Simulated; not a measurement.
**TaTi: the effect of target pressure**

TaTi:

```xyz
2
Lattice="1.6329 -2.2975 0.0000 1.6329 2.2975 0.0000 0.0000 0.0000 4.6841" Properties=species:S:1:pos:R:3 pbc="T T T"
Ta    0.0000    0.0000    0.0000
Ti    1.6329    0.0000    2.3421
```

The cell comes from a database or a generator and needn't be the stable form of this composition.

Alike in all runs:

- Program: an electronic-structure code
- Task: relaxation of cell and atoms
- Functional: PBEsol
- Potentials or basis: built-in PAW
- Cutoff: 420 eV (not typed: the program's choice for these potentials)
- k mesh: 10 × 10 × 6
- Occupations: fermi-dirac, width 0.05 eV
- Spin: no spin polarisation

Each run relaxes the cell or the atoms first.

```csv
target pressure,relaxed volume (Å³/atom)
0 GPa,?
2 GPa,16.84
5 GPa,16.55
10 GPa,16.10
20 GPa,15.34
30 GPa,14.71
```

Task: What does the run with target pressure 0 GPa give?

Result: Relaxed volume 17.05 Å³/atom.

Worked out: In Murnaghan's law V^(-B') rises as a straight line in P. The other rows fit best with B' = 3.2, V0 = 17.05 Å³/atom and B0 = 159 GPa, which gives 17.05 Å³/atom at 0 GPa, against the run's 17.05.

Caveats: the plane-wave basis is chosen anew once the cell has moved, so the energies of steps on either side of that aren't comparable; the PAW data sets come from PBE, with cores solved anew for the run's functional, which leaves a small shift of forces and pressure; the volume moved by over 15 % (some runs).

Run times: 6 timed runs behind this (PBEsol cell relaxation; inputs of 2 atoms) took 31 to 41 s of wall time each (median 33 s), on 2 threads of Intel Xeon at 2.5 GHz (Skylake/Cascade Lake). Launch command: `dft run input.yaml --threads 2 --pin off --max-ram 5632MiB --backend cpu --events-out ev --progress --plain --runs-dir out`. The hosts were shared, and the program was a development build.
